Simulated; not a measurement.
# BiTeBr: a single-point run

The task is a single-point run on BiTeBr. The structure is shown as the input types it.

Method: density functional or hybrid calculation with the settings of its input, plane waves (as first typed).

1 further run of the same task is left out (it didn't finish).

### Step 1. Starting point

It takes space group P3m1 (No. 156, trigonal). Conventional cell: a = 4.284 Å, b = 4.284 Å, c = 6.610 Å, α = 90.00°, β = 90.00°, γ = 120.00°. Bi (site symmetry 3m) has 3 Te at 3.02 Å and 3 Br at 3.10 Å as nearest neighbours. Te (site symmetry 3m) is surrounded by 3 Bi at 3.02 Å. Br (site symmetry 3m) has 3 Bi at 3.10 Å as nearest neighbours.

As a file:

```cif
data_structure
_symmetry_space_group_name_H-M 'P3m1'
_symmetry_Int_Tables_number 156
_cell_length_a 4.2843
_cell_length_b 4.2843
_cell_length_c 6.6097
_cell_angle_alpha 90.000
_cell_angle_beta 90.000
_cell_angle_gamma 120.000
_cell_volume 105.07
loop_
_atom_site_label
_atom_site_type_symbol
_atom_site_symmetry_multiplicity
_atom_site_Wyckoff_symbol
_atom_site_fract_x
_atom_site_fract_y
_atom_site_fract_z
_atom_site_occupancy
Bi1 Bi 1 a 0.00000 0.00000 0.00713 1
Te1 Te 1 b 0.33333 0.66667 0.26945 1
Br1 Br 1 c 0.66667 0.33333 0.72342 1
```

### Step 2. The run

The input, input.yaml:

```yaml
crystal:
  lattice:
    - [4.2842613201, 0.0, 0.0]
    - [-2.1421306601, 3.7102791397, 0.0]
    - [0.0, 0.0, 6.6097468651]
  atoms:
    - { symbol: Bi, position: [0.0, 0.0, 0.0071300073] }
    - { symbol: Te, position: [0.3333333333, 0.6666666667, 0.2694546291] }
    - { symbol: Br, position: [0.6666666667, 0.3333333333, 0.7234153636] }
kpoints:
  mp_grid: { grid: [6, 6, 4] }
hamiltonian:
  xc: pbesol
scf:
  occupations: { method: fixed }
  n_extra_bands: 4
  mixing: { beta: 0.005 }
  max_iter: 86
output:
  forces: true
  stress: true
  eigenvalues: true
```

Started as:

```console
$ dft run input.yaml --threads 4 --pin off --max-ram 4608MiB --backend cpu --events-out ev --progress --plain --runs-dir out
```

**Question.** How will this run end, and is anything wrong with its input?

The run converged and reported no error. Convergence says nothing about whether the input makes sense.

In the input, scf.mixing.beta is 0.005. What could go wrong: mixing too weak. Here it converged all the same; such a setting changes the road, not the converged state.

To check: delete scf.mixing.beta (the default then holds).

Timing: of two timed runs behind this (inputs of 3 atoms), the shorter took 1.8 s of wall time and the longer 5.9 s, on 4 threads of Intel Xeon Platinum 8488C (Sapphire Rapids). Among them: PBEsol single point, 1.8 s. The hosts were shared with other jobs. The program was a development build.
